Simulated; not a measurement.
The system is TiGa.

```xyz
2
Lattice="2.7960 0.0000 0.0000 0.0000 2.7960 0.0000 0.0000 0.0000 3.9529" Properties=species:S:1:pos:R:3 pbc="T T T"
Ga    0.0000    0.0000    0.0000
Ti    1.3980    1.3980    1.9764
```

The cell comes from a database or a generator and needn't be the stable form of this composition.

A run of the program on this cell left the log below. Logs are shortened: lines on timing, memory, paths and dates and some standing lists are left out, and cuts for length are marked.

```text
Warning: RAYON_NUM_THREADS=1 ignored (pool sized by the plan → 1); use --threads N
hamiltonian.pseudopotentials.datasets: crystal makes datasets for this crystal and solves the spheres of its atoms anew in each pass: cutoff 260.0 eV, the density's 1040.0 eV; for an error of 0.50 meV an atom under PBE, 1.0 meV for the cell; an energy difference from a run of another recipe may be off by several times the error for the cell, under r2SCAN by more, where some 0.1 meV an atom stays at smaller errors; Ti in spheres of 1.376 Å, 4 of its electrons in bands, 8 on its site; Ga in spheres of 1.376 Å, 13 of its electrons in bands; only band paths and densities of states list, in semicore columns, the levels of the semicore shells that are solved separately: 3s of Ti, 3p of Ti
Engine: dft, aarch64-unknown-linux-gnu
Pseudopotentials: kind: all_electron
Pseudopotential: Ga, paw, valence charge 13, recommended cutoff 260 eV (normal), crystal/all_electron/lda/scalar/gaussian/Ga, Koelling and Harmon's equation, gaussian nucleus
Pseudopotential: Ti, paw, valence charge 12, recommended cutoff 260 eV (normal), crystal/all_electron/lda/scalar/gaussian/Ti, Koelling and Harmon's equation, gaussian nucleus
Functional definition: SPW92
  exchange = slater_x
  correlation = pw_c
Crystal: 2 atoms, lattice volume = 30.901 Å³
Basis set: ecut = 260 eV, 319 PW (Γ)
Bands: 13, of which v1, the nominal top of the filled ones, is band 9 counted from 1 (8 counted from 0)
Symmetry: 16 space group operations
Space group: P4/mmm (ITA 123), of the structure as read, at distance tolerance 3.1e-5 Å
k-points: 60 of 567
Non-local potential: Ga, projectors of the file, l = 0: 1, l = 1: 1, l = 2: 2
Non-local potential: Ti, projectors of the file, l = 0: 1, l = 1: 1, l = 2: 2
PAW form: soft (Blöchl's): semilocal exchange-correlation on the pseudo side does not see the compensation charge
PAW one-centre angular grid: Ga, 590 points (default); XC on its mesh's 1917 points in the sphere
PAW one-centre angular grid: Ti, 590 points (default); XC on its mesh's 1951 points in the sphere
Initial density: superposition of atomic densities (neutral atoms: chi_scale 0, normalization atom)
Initial wavefunctions: pseudopotential atomic-orbital guess
Functional: x = slater, c = lda
iter 1 solved again at ethr=3.84e-3 eV; its pass at ethr=1.00e-1 eV (dr2=6.52e-1 eV) is discarded
SCF iter   1: F=—  HF=-76009.335508 eV  |F-HF|=—  |Δ(HF+E_count)|=         —  Δρ=4.53e-2  dr2=6.59e-1  ethr=3.84e-3  ⟨swp⟩=2.6  Hψ=4171  notcnv=0
preconditioner: auto → none  [metal: Δε(μ)=0.134 eV  Ē_g=11.791 eV  σ=0.100 eV  W_gap=0.47  n_scr=6 (ndim 8)  ℏωp=27.5 eV  f_vac=0.000  D(μ)=0.53/eV (n_scr^D=2)  sad-step TF]
SCF iter   2: F=—  HF=-76009.141050 eV  |F-HF|=—  |Δ(HF+E_count)|=   1.94e-1  Δρ=2.40e-2  dr2=2.46e-1  ethr=3.84e-3  ⟨swp⟩=2.3  Hψ=1581  notcnv=0
SCF iter   3: F=—  HF=-76009.106792 eV  |F-HF|=—  |Δ(HF+E_count)|=   3.43e-2  Δρ=2.05e-2  dr2=2.72e-1  ethr=1.45e-3  ⟨swp⟩=3.4  Hψ=2005  notcnv=0
iter 4 solved again at ethr=1.20e-4 eV; its pass at ethr=1.45e-3 eV (dr2=2.04e-2 eV) is discarded
[... 12 lines left out ...]
Internal energy: -76009.044989 eV  (E = F + TS)
E sigma→0 (E₀):  -76009.048661 eV
Entropy (-TS):   -0.007343 eV (-3.671 meV/atom)
Past the cutoff: the bands carry plane waves up to 1.75 times it, of which those up to 1.5 times it add -0.000132 eV an atom, each by itself; the spheres take 0.000166 eV an atom off the energy for waves past 1.75 times it
By the cutoff:   a pressure is off by up to 0.006 GPa (1.2 times the spheres' own share and the shells' term, over an atom's volume, and 0.004 GPa: a bound that held against runs at twice the plane waves)
Past the cutoffs: a stress includes 0.0011 GPa for waves and charges beyond them, in addition to the slope of what the spheres take
In the spheres:  the bands' charges fall short by 4.7e-6 e at most (sound up to 1e-3), those of shells solved beside the bands by 2.2e-6 e (sound up to 5e-4)
Fermi energy:    14.944109 eV
--- Per-component energies (eV) ---
  E_band       = 85.562870
  E_kinetic    = 100.376321
  E_local      = -1121.795354  (includes V_loc(G=0)·N_el)
  E_nonlocal   = -480.382968
  E_hartree    = 653.619690
  E_xc         = -88.405720
  E_vxc        = -103.462297  (∫ρ·V_xc dr)
  E_paw        = -78584.021618  (= ΣΔE_a)
  E_vpaw       = -5739.161033  (= ΣTr[D̂ρ^β])
  E_ewald      = -2611.184511
  E_smearing   = -0.007343  (= −TS)
  E_closure    = 6122.749171  (closes the sum)
  Σ components = -76009.052332   (vs F -76009.052332, Δ=0.00e0)
  The terms above E_closure are by the made datasets' own strengths, without shells solved beside the bands.
--- Forces (eV/Å), atoms counted from 1 ---
  atom   1  Ga    -0.00000000     0.00000000     0.00000000
  atom   2  Ti     0.00000000    -0.00000000    -0.00000000
  max |Σ_I F_I| component: 6.90e-30 eV/Å
--- Stress (GPa, compression-positive) ---
       -7.022564       0.000000       0.000000
        0.000000      -7.022564       0.000000
        0.000000       0.000000      -7.098604
  P = ⅓ Tr σ = -7.0479 GPa (-70.479 kbar)
  It holds what live shells' own plane waves past their cutoff add
--- Band table (eV; the first three rows and the last of 60) ---
  k-point 0: bands = ["0.0497", "0.2301", "0.4165", "0.4165", "0.4612", "4.6567", "13.2826", "14.0614", "14.5361", "17.1558", "17.1558"]
  k-point 1: bands = ["0.0506", "0.2360", "0.4177", "0.4177", "0.4614", "4.8479", "12.3234", "14.0714", "14.9561", "17.0245", "17.0245"]
  k-point 2: bands = ["0.0527", "0.2492", "0.4205", "0.4205", "0.4617", "5.3669", "10.8034", "14.0940", "15.3322", "16.7625", "16.7625"]
  k-point 59: bands = ["0.1467", "0.2775", "0.2801", "0.4858", "0.5871", "11.4839", "12.1840", "12.3891", "15.2562", "16.8221", "18.4842"]
```

What input gives this log?

Electron localisation function with LDA, no spin polarisation. The files as run (others can give the same):

input.yaml
```yaml
crystal:
  lattice:
    - [2.7959607906, 0.0, 0.0]
    - [0.0, 2.7959607906, 0.0]
    - [0.0, 0.0, 3.95288802]
  atoms:
    - { symbol: Ga, position: [0.0, 0.0, 0.0] }
    - { symbol: Ti, position: [0.5, 0.5, 0.5] }
kpoints:
  mp_grid: { grid: [9, 9, 7] }
scf:
  occupations: { method: gaussian, width: 0.1 }
hamiltonian:
  xc: lda
  pseudopotentials: { kind: all_electron, datasets: crystal }
output:
  forces: true
  stress: true
  eigenvalues: true
  elf: true
  volumetric_format: npy
```

Potentials or basis: all-electron PAW datasets made for the crystal.
The run is started by
```bash
$ dft run input.yaml --threads 1 --pin off --max-ram 3072MiB --backend cpu --events-out ev --progress --plain --runs-dir out
```

Time and hardware: the run behind this (2 atoms in its input) took 6.3 s (wall time) on one thread of Arm Neoverse V1, with a peak memory of 0.46 GiB. The host was shared with other jobs. The program was a development build.
